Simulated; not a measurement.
All numbers below come from DFT PBE, scalar-relativistic, plane waves, PAW. All cells share a 420 eV cutoff and Γ-centred k meshes spaced at most 0.3 Å⁻¹ (0.19 for metals, 2π included).

These are static lattice energies at zero pressure. The comparison covers the computed candidates alone. The k mesh leaves about 4 meV/atom of noise in metals. No run is spin-polarised.

Q: Which is lower for SiMo₃, the Ni3Sn (D0_19) or the Cu3Au (L1_2) structure, and by how much?

A: The Ni3Sn (D0_19) structure, by 117 meV/atom. It takes 15.0 Å³/atom against 15.0.

Q: Which is lower for SiMo₃, the ReO3 or the A15 structure, and by how much?

A: The A15 structure, by 2429 meV/atom. It takes 14.8 Å³/atom against 23.4.

Q: Which is lower for SiMo₃, the Li3N or the ReO3 structure, and by how much?

A: The Li3N structure, by 1065 meV/atom. It takes 19.3 Å³/atom against 23.4.

Timing: 8 of the runs behind this (PBE cell relaxation) took 2.9 to 84 s of wall time each (median 23 s), on 1 to 4 threads of various AMD EPYC, Arm Neoverse and Intel Xeon processors (where recorded). Some hosts were shared with other jobs. The program was a development build.
